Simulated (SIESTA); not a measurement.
CSO:

```
CELL_PARAMETERS angstrom
2.60072 -3.62786 0.00000
2.60072 3.62786 0.00000
-0.93099 0.00000 4.14162
ATOMIC_POSITIONS crystal
S 0.31168 0.31168 0.99850
O 0.78374 0.78374 0.43643
C 0.58039 0.58039 0.24835
```

The cell comes from a database or a generator and needn't be the stable form of this composition.

Base run:

```yaml
Program: SIESTA 5.4.2
Functional: BLYP
Potentials_or_basis: PseudoDojo 0.4 standard (PBE files)
Basis: DZP (energy shift 0.003 Ry)
Grid_cutoff: 800 Ry
Energy_shift: 0.003 Ry
k_mesh: 7 × 7 × 7
Occupations: fermi-dirac, width 0.05 eV
Spin: no spin polarisation
```

Its results: band gap on the k mesh 4.92 eV, indirect (least direct gap 4.99 eV); pressure 3.9 GPa; largest force 2.199 eV/Å.

**Question.** The run is repeated on the same cell with these changes: functional from BLYP to vdW-DF-cx. What comes out?

**Answer.** Band gap on the k mesh 4.96 eV, indirect (least direct gap 5.03 eV); pressure 2.5 GPa; largest force 1.817 eV/Å.

Caveats: the potentials were made for another functional, which shifts forces and pressure; the basis of atomic orbitals isn't converged, which shifts pressures, moduli and gaps.

Wall times with 3 atoms in the input: BLYP band structure, 23 s; vdW-DF-cx band structure, 60 s. They ran on one thread of Arm Neoverse V1. Launch command: `siesta < CSO.fdf > CSO.out 2>&1`. Each time covers all that its run computed. The hosts were shared with other jobs, which can slow a run.
